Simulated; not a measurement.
The system is YbAs.

```xyz
2
Lattice="0.0000 2.8490 2.8490 2.8490 0.0000 2.8490 2.8490 2.8490 0.0000" Properties=species:S:1:pos:R:3 pbc="T T T"
Yb    0.0000    0.0000    0.0000
As    2.8490    2.8490    2.8490
```

| Quantity | Value |
| --- | --- |
| Program | unnamed code |
| Task | relaxation of cell and atoms |
| Functional | RPBE |
| Potentials or basis | built-in PAW |
| Cutoff | 420 eV (not typed: the program's choice for these potentials) |
| k mesh | 8 × 8 × 8 |
| Occupations | fermi-dirac, width 0.05 eV |
| Spin | collinear spin, ferromagnetic start |
| Starting moments | [1.0, 0.0] μB |

At the start: volume 23.12 Å³/atom.

Task: Where does the relaxation end?

Result: It ends after 5 steps and the volume is 25.45 Å³/atom (+10.0 %); space group Fm-3m (No. 225, to 0.05 Å); moment 0.00 μB per cell.

Step by step:
```csv
step,energy change (eV),largest force (eV/Å),volume (Å³)
1,0.0000,0.0000,46.25
2,-0.0640,0.0000,53.35
3,-0.0812,0.0000,51.26
4,-0.0816,0.0000,50.90
5,-0.0823,0.0000,50.90
```

Final structure:
```
Yb As
1.0
     0.00000    2.94137    2.94137
     2.94137    0.00000    2.94137
     2.94137    2.94137    0.00000
Yb As
1 1
Direct
  0.00000 0.00000 0.00000
  0.50000 0.50000 0.50000
```

Caveat: the plane-wave basis is chosen anew once the cell has moved, so the energies of steps on either side of that aren't comparable; the volume moved by +10 % from the deposited cell, more than functionals usually miss; without U or exact exchange the f levels are misplaced, which can close gaps and shift moments and volumes; the PAW data sets come from PBE, with cores solved anew for the run's functional, which leaves a small shift of forces and pressure; the starting moments weren't kept.

Time and hardware: the RPBE cell relaxation behind this (2 atoms in its input) took 16 s (wall time) on 2 threads of Arm Neoverse V1, with a peak memory of 0.38 GiB. The command was `dft run input.yaml --threads 2 --pin off --max-ram 5632MiB --backend cpu --events-out ev --progress --plain --runs-dir out`. The host was shared with other jobs. The program was a development build.
